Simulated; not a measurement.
A relaxation of cell and atoms of a 10-atom cell of BaPbO3 (I4/mcm) from a materials database with a PAW code, at the level PBEsol. The input holds the cell as the database lists it.

```yaml
crystal:
  lattice:
    - [-3.0192178738, 3.0192178738, 4.3618520332]
    - [3.0192178738, -3.0192178738, 4.3618520332]
    - [3.0192178738, 3.0192178738, -4.3618520332]
  atoms:
    - { symbol: Ba, position: [0.25, 0.75, 0.5] }
    - { symbol: Ba, position: [0.75, 0.25, 0.5] }
    - { symbol: Pb, position: [0.0, 0.0, 0.0] }
    - { symbol: Pb, position: [0.5, 0.5, 0.0] }
    - { symbol: O, position: [0.70360943, 0.20360943, 0.90721886] }
    - { symbol: O, position: [0.20360943, 0.29639057, 0.5] }
    - { symbol: O, position: [0.79639057, 0.70360943, 0.5] }
    - { symbol: O, position: [0.29639057, 0.79639057, 0.09278114] }
    - { symbol: O, position: [0.75, 0.75, 0.0] }
    - { symbol: O, position: [0.25, 0.25, 0.0] }
kpoints:
  mp_grid: { grid: [6, 6, 6] }
hamiltonian:
  xc: pbesol
scf:
  occupations: { method: fermi_dirac, width: 0.03 }
relax:
  f_tol: 0.01
  cell: {}
  max_steps: 120
```

The trajectory has 8 recorded frames, each with fractional positions and then forces in eV/Å along x, y and z. The last, and any step after a large change of cell, is solved on a basis re-selected at its cell; pressure is positive in compression.

Step 1: energy 0.0 meV/atom from step 1, largest force component 0.093 eV/Å, pressure -1.83 GPa; a = 6.104 Å, b = 6.104 Å, c = 6.104 Å, α = 120.71°, β = 120.71°, γ = 88.78°
```
Ba 0.2500 0.7500 0.5000     0.000   0.000   0.000
Ba 0.7500 0.2500 0.5000     0.000   0.000   0.000
Pb 0.0000 0.0000 0.0000     0.000   0.000   0.000
Pb 0.5000 0.5000 0.0000     0.000   0.000   0.000
O  0.7036 0.2036 0.9072    -0.093  -0.093   0.000
O  0.2036 0.2964 0.5000     0.093  -0.093   0.000
O  0.7964 0.7036 0.5000    -0.093   0.093   0.000
O  0.2964 0.7964 0.0928     0.093   0.093   0.000
O  0.7500 0.7500 0.0000     0.000   0.000   0.000
O  0.2500 0.2500 0.0000     0.000   0.000   0.000
```

Step 2: energy -4.0 meV/atom from step 1, largest force component 0.002 eV/Å, pressure +1.84 GPa; a = 6.044 Å, b = 6.044 Å, c = 6.044 Å, α = 120.87°, β = 120.87°, γ = 88.50°
```
Ba 0.2500 0.7500 0.5000     0.000   0.000   0.000
Ba 0.7500 0.2500 0.5000     0.000   0.000   0.000
Pb 0.0000 0.0000 0.0000     0.000   0.000   0.000
Pb 0.5000 0.5000 0.0000     0.000   0.000   0.000
O  0.6949 0.1949 0.8899    -0.002  -0.002   0.000
O  0.1949 0.3051 0.5000     0.002  -0.002   0.000
O  0.8051 0.6949 0.5000    -0.002   0.002   0.000
O  0.3051 0.8051 0.1101     0.002   0.002   0.000
O  0.7500 0.7500 0.0000     0.000   0.000   0.000
O  0.2500 0.2500 0.0000     0.000   0.000   0.000
```

Step 3: energy -4.5 meV/atom from step 1, largest force component 0.027 eV/Å, pressure +0.27 GPa; a = 6.070 Å, b = 6.070 Å, c = 6.070 Å, α = 120.86°, β = 120.86°, γ = 88.51°
```
Ba 0.2500 0.7500 0.5000     0.000   0.000   0.000
Ba 0.7500 0.2500 0.5000     0.000   0.000   0.000
Pb 0.0000 0.0000 0.0000     0.000   0.000   0.000
Pb 0.5000 0.5000 0.0000     0.000   0.000   0.000
O  0.6968 0.1968 0.8937    -0.027  -0.027   0.000
O  0.1968 0.3032 0.5000     0.027  -0.027   0.000
O  0.8032 0.6968 0.5000    -0.027   0.027   0.000
O  0.3032 0.8032 0.1063     0.027   0.027   0.000
O  0.7500 0.7500 0.0000     0.000   0.000   0.000
O  0.2500 0.2500 0.0000     0.000   0.000   0.000
```

Step 4: energy -4.5 meV/atom from step 1, largest force component 0.000 eV/Å, pressure -0.01 GPa; a = 6.076 Å, b = 6.076 Å, c = 6.076 Å, α = 120.92°, β = 120.92°, γ = 88.41°
```
Ba 0.2500 0.7500 0.5000     0.000   0.000   0.000
Ba 0.7500 0.2500 0.5000     0.000   0.000   0.000
Pb 0.0000 0.0000 0.0000     0.000   0.000   0.000
Pb 0.5000 0.5000 0.0000     0.000   0.000   0.000
O  0.6948 0.1948 0.8897     0.000   0.000   0.000
O  0.1948 0.3052 0.5000     0.000   0.000   0.000
O  0.8052 0.6948 0.5000     0.000   0.000   0.000
O  0.3052 0.8052 0.1103     0.000   0.000   0.000
O  0.7500 0.7500 0.0000     0.000   0.000   0.000
O  0.2500 0.2500 0.0000     0.000   0.000   0.000
```

Step 5: energy -4.5 meV/atom from step 1, largest force component 0.000 eV/Å, pressure -0.01 GPa; a = 6.077 Å, b = 6.077 Å, c = 6.077 Å, α = 120.95°, β = 120.95°, γ = 88.37°
```
Ba 0.2500 0.7500 0.5000     0.000   0.000   0.000
Ba 0.7500 0.2500 0.5000     0.000   0.000   0.000
Pb 0.0000 0.0000 0.0000     0.000   0.000   0.000
Pb 0.5000 0.5000 0.0000     0.000   0.000   0.000
O  0.6947 0.1947 0.8894     0.000   0.000   0.000
O  0.1947 0.3053 0.5000     0.000   0.000   0.000
O  0.8053 0.6947 0.5000     0.000   0.000   0.000
O  0.3053 0.8053 0.1106     0.000   0.000   0.000
O  0.7500 0.7500 0.0000     0.000   0.000   0.000
O  0.2500 0.2500 0.0000     0.000   0.000   0.000
```

Step 6: energy -3.8 meV/atom from step 1, largest force component 0.000 eV/Å, pressure -0.10 GPa; a = 6.077 Å, b = 6.077 Å, c = 6.077 Å, α = 120.95°, β = 120.95°, γ = 88.37°
```
Ba 0.2500 0.7500 0.5000     0.000   0.000   0.000
Ba 0.7500 0.2500 0.5000     0.000   0.000   0.000
Pb 0.0000 0.0000 0.0000     0.000   0.000   0.000
Pb 0.5000 0.5000 0.0000     0.000   0.000   0.000
O  0.6947 0.1947 0.8894     0.000   0.000   0.000
O  0.1947 0.3053 0.5000     0.000   0.000   0.000
O  0.8053 0.6947 0.5000     0.000   0.000   0.000
O  0.3053 0.8053 0.1106     0.000   0.000   0.000
O  0.7500 0.7500 0.0000     0.000   0.000   0.000
O  0.2500 0.2500 0.0000     0.000   0.000   0.000
```

Step 7: energy -3.8 meV/atom from step 1, largest force component 0.000 eV/Å, pressure 0.00 GPa; a = 6.076 Å, b = 6.076 Å, c = 6.076 Å, α = 120.97°, β = 120.97°, γ = 88.32°
```
Ba 0.2500 0.7500 0.5000     0.000   0.000   0.000
Ba 0.7500 0.2500 0.5000     0.000   0.000   0.000
Pb 0.0000 0.0000 0.0000     0.000   0.000   0.000
Pb 0.5000 0.5000 0.0000     0.000   0.000   0.000
O  0.6946 0.1946 0.8892     0.000   0.000   0.000
O  0.1946 0.3054 0.5000     0.000   0.000   0.000
O  0.8054 0.6946 0.5000     0.000   0.000   0.000
O  0.3054 0.8054 0.1108     0.000   0.000   0.000
O  0.7500 0.7500 0.0000     0.000   0.000   0.000
O  0.2500 0.2500 0.0000     0.000   0.000   0.000
```

Step 8: energy -3.8 meV/atom from step 1, largest force component 0.000 eV/Å, pressure 0.00 GPa; a = 6.076 Å, b = 6.076 Å, c = 6.076 Å, α = 120.97°, β = 120.97°, γ = 88.32°
```
Ba 0.2500 0.7500 0.5000     0.000   0.000   0.000
Ba 0.7500 0.2500 0.5000     0.000   0.000   0.000
Pb 0.0000 0.0000 0.0000     0.000   0.000   0.000
Pb 0.5000 0.5000 0.0000     0.000   0.000   0.000
O  0.6946 0.1946 0.8892     0.000   0.000   0.000
O  0.1946 0.3054 0.5000     0.000   0.000   0.000
O  0.8054 0.6946 0.5000     0.000   0.000   0.000
O  0.3054 0.8054 0.1108     0.000   0.000   0.000
O  0.7500 0.7500 0.0000     0.000   0.000   0.000
O  0.2500 0.2500 0.0000     0.000   0.000   0.000
```

The walk took 6 steps, besides SCFs solved again on a fresh basis, and changed the volume by -1.8 %. The last SCF, on a fresh basis, lies 3.8 meV an atom below the first. Final cell: it is tetragonal, I4/mcm (No. 140); conventional cell a = 5.986 Å, c = 8.717 Å, 15.62 Å³ an atom. Ba is surrounded by 8 O at 2.73–2.99 Å; Pb is surrounded by 6 O at 2.17–2.18 Å; O is surrounded by 2 Pb at 2.17 Å and 2 Ba at 2.73 Å; O is surrounded by 2 Pb at 2.18 Å and 4 Ba at 2.99 Å.

Command: `dft run input.yaml --threads 4 --pin off --max-ram 4608MiB --backend cpu --events-out ev --progress --plain --runs-dir out`. Wall time 30 s on 4 threads of Arm Neoverse V1, on a shared host; peak host memory 0.68 GiB.

No spin polarisation and no zero-point or thermal motion.
